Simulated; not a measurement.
# ZnO: single points about a listed cell

A set of self-consistent runs on ZnO under moves of single atoms, further strains and shifts, swapped elements, distortions that keep the symmetry, to map its energy surface near the listed cell.

Computed with an electronic-structure code (DFT PBE, scalar-relativistic, plane waves, PAW, unless a step's input says otherwise).

## (1) The starting structure

The structure is hexagonal, space group P6_3/mmc (No. 194). The conventional cell has a = 3.288 Å, b = 3.288 Å, c = 7.130 Å, α = 90.00°, β = 90.00°, γ = 120.00°. Around Zn (site symmetry -6m2) lie 3 O at 1.90 Å. Around O (site symmetry -6m2) lie 3 Zn at 1.90 Å.

As a file:

```xyz
4
Lattice="3.2880 0.0000 0.0000 -1.6440 2.8475 0.0000 0.0000 0.0000 7.1304" Properties=species:S:1:pos:R:3 pbc="T T T"
Zn    0.0000    0.0000    5.3478
Zn    0.0000    0.0000    1.7826
O     0.0000    1.8983    1.7826
O     1.6440    0.9492    5.3478
```

The structure comes from the Materials Project (structure only).

## (2) A distortion that keeps the symmetry

Against the listed cell: strain xx, yy, zz, yz, xz, xy = -2.5, -2.5, -1.0, +0.0, +0.0, +0.0 %.

input.yaml reads:

```yaml
crystal:
  lattice:
    - [3.2049459879, 0.0, 0.0]
    - [-1.6024729939, 2.7755646433, 0.0]
    - [0.0, 0.0, 7.0573543262]
  atoms:
    - { symbol: Zn, position: [0.0, 0.0, 0.75] }
    - { symbol: Zn, position: [0.0, 0.0, 0.25] }
    - { symbol: O, position: [0.33333333, 0.66666667, 0.25] }
    - { symbol: O, position: [0.66666667, 0.33333333, 0.75] }
basis:
  ecutwfc: 420
kpoints:
  mp_grid: { grid: [9, 9, 4] }
hamiltonian:
  xc: pbe
scf:
  occupations: { method: gaussian, width: 0.02 }
output:
  forces: true
  stress: true
  eigenvalues: true
```

On the command line:

```console
dft run input.yaml --threads 1 --pin off --max-ram 1331MiB --backend cpu --events-out ev --progress --plain --runs-dir out
```

## (3) A distortion of lower symmetry

input.yaml reads:

```yaml
crystal:
  lattice:
    - [3.1900514967, -0.0764781161, -0.1315186863]
    - [-1.6612577397, 2.877387552, 1.14205e-05]
    - [-0.285217654, -0.1646418908, 6.9081141887]
  atoms:
    - { symbol: Zn, position: [-0.0032639139, -0.0016319569, 0.7500547126] }
    - { symbol: Zn, position: [0.0020949252, 0.0010474626, 0.2465305991] }
    - { symbol: O, position: [0.3265008113, 0.6632504107, 0.2557621384] }
    - { symbol: O, position: [0.6746681773, 0.3373340837, 0.7476525498] }
basis:
  ecutwfc: 420
kpoints:
  mp_grid: { grid: [9, 9, 4] }
hamiltonian:
  xc: pbe
scf:
  occupations: { method: gaussian, width: 0.02 }
output:
  forces: true
  stress: true
  eigenvalues: true
```

## (4) Substitution of an element, cell strained: O → S, first probe

input.yaml reads:

```yaml
crystal:
  lattice:
    - [3.6044880043, 0.0, 0.0]
    - [-1.8022440021, 3.1215781793, 0.0]
    - [0.0, 0.0, 7.6965941453]
  atoms:
    - { symbol: Zn, position: [0.0, 0.0, 0.75] }
    - { symbol: Zn, position: [0.0, 0.0, 0.25] }
    - { symbol: S, position: [0.33333333, 0.66666667, 0.25] }
    - { symbol: S, position: [0.66666667, 0.33333333, 0.75] }
basis:
  ecutwfc: 420
kpoints:
  mp_grid: { grid: [6, 6, 4] }
hamiltonian:
  xc: pbe
scf:
  occupations: { method: gaussian, width: 0.1 }
output:
  forces: true
  stress: true
  eigenvalues: true
```

## (5) One element swapped, cell strained: O → S

Changes to input.yaml since step 4:

```diff
@@ -13,3 +13,3 @@
 kpoints:
-  mp_grid: { grid: [6, 6, 4] }
+  mp_grid: { grid: [9, 9, 4] }
 hamiltonian:
@@ -17,3 +17,3 @@
 scf:
-  occupations: { method: gaussian, width: 0.1 }
+  occupations: { method: gaussian, width: 0.02 }
 output:
@@ -22 +22,2 @@
   eigenvalues: true
+  populations: true
```

## (6) A change within the space group

input.yaml reads:

```yaml
crystal:
  lattice:
    - [3.4239574804, 0.0, 0.0]
    - [-1.7119787401, 2.9652341594, 0.0]
    - [0.0, 0.0, 6.9975299232]
  atoms:
    - { symbol: Zn, position: [0.0, 0.0, 0.75] }
    - { symbol: Zn, position: [0.0, 0.0, 0.25] }
    - { symbol: O, position: [0.33333333, 0.66666667, 0.25] }
    - { symbol: O, position: [0.66666667, 0.33333333, 0.75] }
basis:
  ecutwfc: 420
kpoints:
  mp_grid: { grid: [9, 9, 4] }
hamiltonian:
  xc: pbe
scf:
  occupations: { method: gaussian, width: 0.02 }
output:
  forces: true
  stress: true
  eigenvalues: true
```

## (7) A change within the space group

Changes to input.yaml since step 6:

```diff
@@ -2,5 +2,5 @@
   lattice:
-    - [3.4239574804, 0.0, 0.0]
-    - [-1.7119787401, 2.9652341594, 0.0]
-    - [0.0, 0.0, 6.9975299232]
+    - [3.4947145336, 0.0, 0.0]
+    - [-1.7473572668, 3.0265115651, 0.0]
+    - [0.0, 0.0, 7.1509770211]
   atoms:
@@ -22 +22,2 @@
   eigenvalues: true
+  populations: true
```

## (8) One atom moved

input.yaml reads:

```yaml
crystal:
  lattice:
    - [3.2879671587, 0.0, 0.0]
    - [-1.6439835793, 2.8474630862, 0.0]
    - [0.0, 0.0, 7.13044135]
  atoms:
    - { symbol: Zn, position: [0.0, 0.0, 0.75] }
    - { symbol: Zn, position: [0.0079017706, 0.0158035411, 0.25] }
    - { symbol: O, position: [0.33333333, 0.66666667, 0.25] }
    - { symbol: O, position: [0.66666667, 0.33333333, 0.75] }
basis:
  ecutwfc: 420
kpoints:
  mp_grid: { grid: [9, 9, 4] }
hamiltonian:
  xc: pbe
scf:
  occupations: { method: gaussian, width: 0.02 }
output:
  forces: true
  stress: true
  eigenvalues: true
  populations: true
```

Q: Predict the outcome of this session. Wanted: for each run, case; energy; pressure; largest force.

**Answer**, as computed:

```
step                                       case  energy (meV/atom)  pressure (GPa)  largest force (eV/Å)  gap on the mesh (eV)
   2       a distortion that keeps the symmetry               +0.0             7.1                  0.00                  0.83
   3             a distortion of lower symmetry               -6.5             4.1                  0.41                  0.67
   5  one element swapped, cell strained: O → S                n/a            18.1                  0.00                  2.78
   6            a change within the space group              +48.9            -9.3                  0.00                  0.70
   7            a change within the space group             +124.1           -12.0                  0.00                  0.66
   8                             one atom moved              -19.5            -0.6                  0.58                  0.76
```

Energies are counted from step 2, with the smearing taken to zero. Other atoms or functionals have another zero of energy (n/a). 

In words: Among the distorted cells of the listed formula and level the largest force, 0.58 eV/Å, comes in step 8, shared by 2 atoms. Among the distorted cells of the listed formula and level the gap runs from 0.66 eV to 0.83 eV.

The gaps are Kohn-Sham values of a semilocal functional, not quasiparticle or optical gaps. Such gaps usually fall short of the measured ones.

Time and hardware: 7 timed runs behind this (PBE single point; inputs of 4 atoms) took 5.7 to 41 s of wall time each (median 8.6 s), on one thread (processor not recorded). The program was a development build.
